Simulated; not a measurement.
**Property card for GaP**

All numbers below come from DFT r2SCAN, scalar-relativistic, plane waves, PAW.

Settings: cutoff 500 eV, Γ-centred mesh 8×8×8 on the computed 2-atom cell, Gaussian smearing of 0.02 eV; no spin polarisation.

The structure is relaxed at this level of theory with its symmetry kept.

```
Ga P
1.0
     0.00000    2.72525    2.72525
     2.72525    0.00000    2.72525
     2.72525    2.72525    0.00000
Ga P
1 1
Direct
  0.00000 0.00000 0.00000
  0.25000 0.25000 0.25000
```

```
Space group                                                                                                                                 : F-43m (No. 216)
Volume per atom                                                                                                                             : 20.24 Å³
Formation energy from the elements' standard states (uncorrected)                                                                           : -0.525 eV/atom
Generalised Kohn–Sham band gap                                                                                                              : 1.84 eV, indirect from Γ to (0.000, 0.424, 0.424)
Löwdin character of the top 1 eV of the valence band                                                                                        : P 3p 78 %, Ga 4p 19 %
Löwdin character of the lowest 1 eV of the conduction band                                                                                  : Ga 4p 32 %, Ga 4s 21 %, P 3p 19 %, P 3s 15 %, unprojected 13 %
Electron masses at the edge by Cartesian direction of the standard setting (m_e; degenerate bands sorted by energy; no spin-orbit coupling) : x: 1.0; y: 0.23; z: 0.23
Hole masses at the edge by Cartesian direction of the standard setting (m_e; degenerate bands sorted by energy; no spin-orbit coupling)     : x: 0.37, 0.37, 0.13; y: 0.37, 0.37, 0.13; z: 0.37, 0.37, 0.13
Bulk modulus                                                                                                                                : 88 GPa
Its pressure derivative                                                                                                                     : 4.4
Bader charges (e)                                                                                                                           : Ga (1 in the cell) 0.91, P (1 in the cell) -0.91
```

Run times: 12 of the runs behind this (inputs of 2 to 4 atoms) took 3.1 to 46 s of wall time each (median 5.3 s), on one thread of Arm Neoverse V1 or Intel Xeon Platinum 8488C (Sapphire Rapids), where recorded. Of these: r2SCAN single point (8 runs), 3.1 to 31 s each; r2SCAN cell relaxation, 9.9 s. Each time covers all that its run computed. Some hosts were shared, so the times are rough. The program was a development build.
